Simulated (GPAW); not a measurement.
HfCuSi2: band structure with LDA

HfCuSi2:

```
Hf Cu Si
1.0
     3.66138    0.00000    0.00000
     0.00000    3.66138    0.00000
     0.00000    0.00000    8.96353
Hf Cu Si
2 2 4
Direct
  0.50000 0.00000 0.73415
  0.00000 0.50000 0.26585
  0.50000 0.50000 0.00000
  0.00000 0.00000 0.00000
  0.00000 0.50000 0.82982
  0.50000 0.00000 0.17018
  0.00000 0.00000 0.50000
  0.50000 0.50000 0.50000
```

The cell comes from a database or a generator and needn't be the stable form of this composition.

```json
{
 "Program": "GPAW 26.7.0",
 "Task": "band structure",
 "Functional": "LDA",
 "Potentials or basis": "the program's PAW data sets (release 1.2.1) made for this functional",
 "Cutoff": "600 eV",
 "Basis": "pw",
 "k mesh": "5 × 5 × 2",
 "Occupations": "fermi-dirac, width 0.05 eV",
 "Spin": "no spin polarisation",
 "Maxiter": "150",
 "Band path": "GXMGZRAZ,XR,MA",
 "Band points": "60"
}
```

```yaml
Pressure: -4.8 GPa
Largest_force: 0.114 eV/Å
Band_gap_along_the_path: none (metal or under the smearing width)
```

Forces on the atoms (eV/Å):
```
Hf   0.000  0.000  0.114
Hf   0.000  0.000 -0.114
Cu   0.000  0.000  0.000
Cu   0.000  0.000  0.000
Si   0.000  0.000  0.052
Si   0.000  0.000 -0.052
Si   0.000  0.000  0.000
Si   0.000  0.000  0.000
```

Stress tensor (GPa, compression positive):
```
-4.68  0.00  0.00
 0.00 -4.68  0.00
 0.00  0.00 -4.99
```

Levels at the corners of the path, in eV from the Fermi level:
| point | band 27 | band 28 | band 29 | band 30 | band 31 | band 32 | band 33 | band 34 |
| --- | --- | --- | --- | --- | --- | --- | --- | --- |
| Γ | -1.72 | -0.91 | -0.91 | -0.69 | 1.43 | 1.44 | 1.44 | 2.42 |
| X | -1.13 | -1.13 | -0.92 | -0.92 | 0.10 | 0.10 | 1.39 | 1.39 |
| M | -2.74 | -2.74 | -1.62 | -1.62 | -1.52 | -1.52 | 3.58 | 3.58 |
| Γ | -1.72 | -0.91 | -0.91 | -0.69 | 1.43 | 1.44 | 1.44 | 2.42 |
| Z | -1.30 | -1.19 | -1.13 | -1.13 | 1.25 | 1.85 | 1.85 | 2.37 |
| R | -1.05 | -1.05 | -0.31 | -0.31 | 0.43 | 0.43 | 2.00 | 2.00 |
| A | -2.10 | -2.10 | -1.63 | -1.63 | -1.52 | -1.52 | 2.03 | 2.03 |
| Z | -1.30 | -1.19 | -1.13 | -1.13 | 1.25 | 1.85 | 1.85 | 2.37 |
| X | -1.13 | -1.13 | -0.92 | -0.92 | 0.10 | 0.10 | 1.39 | 1.39 |
| R | -1.05 | -1.05 | -0.31 | -0.31 | 0.43 | 0.43 | 2.00 | 2.00 |
| M | -2.74 | -2.74 | -1.62 | -1.62 | -1.52 | -1.52 | 3.58 | 3.58 |
| A | -2.10 | -2.10 | -1.63 | -1.63 | -1.52 | -1.52 | 2.03 | 2.03 |

Wall time 4.6 min on 1 thread of Arm Neoverse V2, on a shared host, peak memory 0.71 GiB.

Caveat: with these Cu and Au data sets, volumes or pressures lay over 1.5 % or 2 GPa off other programs in two to four cells of ten; spin-orbit coupling is left out, which moves the levels of the heavy elements.
